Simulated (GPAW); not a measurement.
Write an ASE script for GPAW 26.7.0 that does the following.

```
Task                : single point
Functional          : PBE
Potentials or basis : GPAW PAW data sets (gpaw-data 1.2.1), newer versions
Cutoff              : 650 eV
Basis               : pw
k mesh              : 3 × 3 × 3
Occupations         : fermi-dirac, width 0.01 eV
Spin                : collinear spin, ferromagnetic start
Starting moments    : [1.0, 1.0, 1.0, 1.0, 1.0, 1.0] μB
Maxiter             : 150
Data set            : Ni v3
```

The system is YbNi2.

```xyz
6
Lattice="0.0000 3.5962 3.5962 3.5962 0.0000 3.5962 3.5962 3.5962 0.0000" Properties=species:S:1:pos:R:3 pbc="T T T"
Yb    1.7981    1.7981    1.7981
Yb    0.0000    0.0000    0.0000
Ni    2.6972    4.4953    2.6972
Ni    2.6972    2.6972    4.4953
Ni    4.4953    2.6972    2.6972
Ni    4.4953    4.4953    4.4953
```

The cell isn't the ideal one: volume scaled by 1.04.

The input as run:

run.py

```python
from ase.dft.bandgap import bandgap
from ase.io import write
from ase.spacegroup import crystal
from ase.units import GPa
from gpaw import GPAW, PW

# Yb 8a
# Ni 16d
atoms = crystal(['Yb', 'Ni'],
                basis=[[0.25, 0.25, 0.25],
                       [0.375, 0.625, 0.375]],
                spacegroup=227, setting=1,  # Fd-3m
                cellpar=[7.19241861, 7.19241861, 7.19241861, 90.0, 90.0, 90.0],
                primitive_cell=True)
atoms.set_initial_magnetic_moments([1.0, 1.0, 1.0, 1.0, 1.0, 1.0])

calc = GPAW(mode=PW(650),
            xc='PBE',
            kpts={'size': (3, 3, 3), 'gamma': True},
            occupations={'name': 'fermi-dirac', 'width': 0.01},
            setups={'Ni': 'v3'},
            nbands=-38,
            convergence={'density': 1e-05, 'energy': 1e-05},
            maxiter=150,
            txt='gpaw.txt')
atoms.calc = calc
energy = atoms.get_potential_energy()
forces = atoms.get_forces()
stress = atoms.get_stress()
calc.write('gs.gpw')
write('result.traj', atoms)
print(f'Energy: {energy:.6f} eV')
print('Forces (eV/A):')
print(forces.round(4))
print('Stress (GPa):', (stress / GPa).round(3))
print('Moments:', calc.get_magnetic_moments().round(3))
print('Fermi level:', round(calc.get_fermi_level(), 4), 'eV')
print(f'Gap: {bandgap(calc)[0]:.4f} eV, direct: {bandgap(calc, direct=True)[0]:.4f} eV')
```

Potentials or basis: GPAW PAW data sets (gpaw-data 1.2.1), newer versions, pw.

The run is started by

```sh
$ OMP_NUM_THREADS=1 python run.py
```

It gave:

The pressure is -2.3 GPa, the band gap on the k mesh is none (metal or under the smearing width) and the net moment is 0.03 μB per cell. The site moments are Yb +0.05; Ni +0.00 μB.

Caveat: the k mesh is coarse (spacing up to 0.50 Å⁻¹), so the values aren't converged; the cutoff is short for stress and forces, so pressures can be off by a GPa or more; one-centre terms of the f shell are cut off; spin-orbit coupling is left out, which moves the levels of the heavy elements; without U or exact exchange the f levels are misplaced, which can close gaps and shift moments and volumes.

Wall time 4.7 min on 1 thread of Arm Neoverse V2 (shared host), peak memory 0.32 GiB.
